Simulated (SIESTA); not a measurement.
Crystal: CSO.

```
S O C
1.0
     3.29399    1.90179    2.02352
    -3.29399    1.90179    2.02352
     0.00000   -3.80357    2.02352
S O C
1 1 1
Direct
  0.54100 0.54100 0.54100
  0.99149 0.99149 0.99149
  0.79770 0.79770 0.79770
```

The cell comes from a database or a generator and needn't be the stable form of this composition.

```yaml
Program: SIESTA 5.4.2
Task: single point
Functional: PBE
Potentials_or_basis: PseudoDojo 0.4 standard (PBE files)
Basis: DZP (energy shift 0.003 Ry)
Grid_cutoff: 800 Ry
Energy_shift: 0.003 Ry
k_mesh: 7 × 7 × 7
Occupations: fermi-dirac, width 0.05 eV
Spin: no spin polarisation
```

On this cell: pressure 2.6 GPa; largest force 1.709 eV/Å; band gap on the k mesh 4.96 eV, indirect (least direct gap 5.07 eV).

The same run follows on a disturbed copy (atoms moved at random, drawn with an rms of 0.05 Å):

```
S O C
1.0
     3.29399    1.90179    2.02352
    -3.29399    1.90179    2.02352
     0.00000   -3.80357    2.02352
S O C
1 1 1
Direct
  0.53721 0.54183 0.53875
  0.98830 0.99803 0.99781
  0.80369 0.80745 0.79619
```

Task: What does the disturbed cell give?

Result: The energy moves by -1.4 meV/atom; pressure 1.0 GPa; largest force 2.459 eV/Å; band gap on the k mesh 4.73 eV, indirect (least direct gap 4.85 eV).

Forces on the atoms (eV/Å):
```
S    0.041  0.159  0.193
O    0.022  0.106  2.251
C   -0.063 -0.265 -2.444
```

Stress tensor (GPa, compression positive):
```
-0.38 -0.01 -0.09
-0.01 -0.40 -0.26
-0.09 -0.26  3.78
```

Caveats: an odd mesh through Γ misses points on the zone boundary, where band edges often lie; the basis of atomic orbitals isn't converged, which shifts pressures, moduli and gaps; forces of over 1 eV/Å show positions far from the minimum, so gaps and moduli don't describe the material at rest (some runs).

Run times: of two timed runs behind this (PBE single point; inputs of 3 atoms), the shorter took 91 s of wall time and the longer 2.3 min, on one thread of Intel Xeon at 2.5 GHz (Skylake/Cascade Lake). Launch command: `siesta < CSO.fdf > CSO.out 2>&1`. The hosts were shared with other jobs, which can slow a run.
